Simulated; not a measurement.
**BaZn: how the settings move a single-point run**

Aim: see which settings change the result for BaZn, by how much, and at what cost.

Program: an electronic-structure code. Level of theory: reference: DFT, r2SCAN, all-electron LAPW, scalar-relativistic. These are calculated values, not measurements.

## (1) The structure to begin with

The structure is tetragonal, space group P4mm (No. 99). Conventional cell: a = 4.079 Å, b = 4.079 Å, c = 4.079 Å, α = 90.00°, β = 90.00°, γ = 90.00°. Ba (site symmetry 4mm) has 8 Zn at 3.42 to 3.65 Å as nearest neighbours. Around Zn (site symmetry 4mm) lie 8 Ba at 3.42 to 3.65 Å.

As a file:

```
CELL_PARAMETERS angstrom
4.07851 0.00000 0.00000
0.00000 4.07851 0.00000
0.00000 0.00000 4.07851
ATOMIC_POSITIONS crystal
Ba 0.04904 0.00000 0.00000
Zn 0.50000 0.50000 0.50000
```

## (2) Reference

input.yaml reads:

```yaml
crystal:
  lattice:
    - [4.07851334, 0.0, 0.0]
    - [0.0, 4.07851334, 0.0]
    - [0.0, 0.0, 4.07851334]
  atoms:
    - { symbol: Ba, position: [0.049037476, 0.0, 0.0] }
    - { symbol: Zn, position: [0.5, 0.5, 0.5] }
kpoints:
  mp_grid: { grid: [10, 10, 10] }
scf:
  occupations: { method: fermi_dirac, width: 0.03 }
hamiltonian:
  xc: r2scan
  pseudopotentials: { kind: all_electron, lapw: { basis_error: 0.00025 } }
output:
  forces: true
  stress: true
  eigenvalues: true
```

Launch:

```
$ dft run input.yaml --threads 1 --pin off --max-ram 2048MiB --backend cpu --events-out ev --progress --plain --runs-dir out
```

## (3) Changed: symmetry.detect false

Changes to input.yaml since step 2:

```diff
@@ -8,2 +8,3 @@
     - { symbol: Zn, position: [0.5, 0.5, 0.5] }
+  symmetry: { detect: false }
 kpoints:
```

Q: Predict the outcome of this session. Wanted: for each run, ending; energy change; pressure; gap; force.

As calculated:

| run | ending | energy change | pressure (GPa) | gap (eV) | force (eV/Å) | cycles | time |
| --- | --- | --- | --- | --- | --- | --- | --- |
| reference | converged | 0 | 0.2 | 0.00 | 0.32 | 10 | 58 s |
| 1: symmetry.detect false | converged | 0.0 meV/atom | 0.2 | 0.00 | 0.32 | 10 | 3.6 min |

Residual by cycle in the longest SCF loop of each run; runs are numbered as in the table. The quantity is the density residual dr2, in eV.

```
cycle  reference    run 1
    1      0.024    0.024
    2     0.0165   0.0165
    3     0.0115   0.0115
    4    0.00638  0.00638
    5     8.6e-4   8.6e-4
    6     1.8e-4   1.8e-4
    7     2.6e-5   2.6e-5
    8     3.9e-6   3.9e-6
    9     1.1e-7   1.1e-7
   10     4.6e-8   4.6e-8
```

**Reading.** Energy and cycle count are those of the reference, so the change (use of symmetry) left the result and the number of cycles as they were. Cost: 3.6 min against 58 s.

Hardware used for the timed runs behind this: one thread of Arm Neoverse V2. The hosts were shared with other jobs. The program was a development build.
